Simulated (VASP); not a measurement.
Write the native input for VASP 6.6.1 that does the following.

```
Task                   : relaxation of cell and atoms
Functional             : RPBE
Dispersion             : D4
Potentials or basis    : VASP PAW PBE potentials, release 64 (Eu, S)
Cutoff                 : 600 eV
k mesh                 : 8 × 8 × 8
Occupations            : fermi-dirac, width 0.05 eV
Spin                   : collinear spin, ferromagnetic start
Starting moments       : [7.0, 0.0] μB
Further INCAR settings : ALGO = Fast; EDIFF = 1e-06; IBRION = 2; EDIFFG = -0.02; NSW = 40; ISIF = 3
```

The structure of EuS lies in POSCAR:

```
EuS
1.0
    0.0000000000      2.9785000000      2.9785000000
    2.9785000000      0.0000000000      2.9785000000
    2.9785000000      2.9785000000      0.0000000000
Eu S
1 1
Direct
    0.0000000000      0.0000000000      0.0000000000
    0.5000000000      0.5000000000      0.5000000000
```

These files were run (other wordings do the same):

INCAR

```
SYSTEM = EuS
PREC = Accurate
ENCUT = 600
EDIFF = 1E-6
ISMEAR = -1
SIGMA = 0.05
LREAL = .False.
LASPH = .True.
NELM = 120
ALGO = Fast
ISIF = 3
LWAVE = .False.
LCHARG = .False.
ISPIN = 2
MAGMOM = 7 0
LORBIT = 11
LMAXMIX = 6
GGA = RP
IVDW = 13
IBRION = 2
NSW = 40
EDIFFG = -0.02
```

KPOINTS

```
regular mesh
0
Gamma
  8 8 8
  0 0 0
```

Potentials or basis: VASP PAW PBE potentials, release 64 (Eu, S).

Run with:

```console
$ cat potpaw_PBE.64/Eu/POTCAR potpaw_PBE.64/S/POTCAR > POTCAR
$ mpirun -np 1 vasp_std > vasp.out
```

Results of the run:

```yaml
Relaxed_volume: 24.32 Å³/atom
Relaxed_cell: a = 4.097 Å, b = 4.097 Å, c = 4.097 Å, α = 60.00°, β = 60.00°, γ = 60.00°
Space_group_after_relaxing_to_0.05_Å: Fm-3m (No. 225)
Energy_gained_by_relaxing: 25.9 meV/atom
Ionic_steps: 14
Pressure_after_relaxing: 0.0 GPa
Band_gap_on_the_k_mesh: none (metal or under the smearing width)
Net_moment: 6.97 μB per cell
Site_moments: Eu +6.56; S -0.09 μB
Valence_electrons_inside_the_program's_atomic_spheres: Eu 14.80; S 3.79
Dispersion_energy_per_atom: -0.547 eV
```

Caveat: the PAW data sets were made with another functional, which shifts forces and pressure a little; spin-orbit coupling is left out, which moves the levels of the heavy elements; a cell with one magnetic atom can't hold antiferromagnetic order, which such compounds often take; without U or exact exchange the f levels are misplaced, which can close gaps and shift moments and volumes; pairwise dispersion overbinds metals, which lowers pressure and volume.

Run time: 66 min on 1 thread of Intel(R) Xeon(R) Platinum 8488C (Sapphire Rapids), on a shared host, peak memory 0.4 GiB.
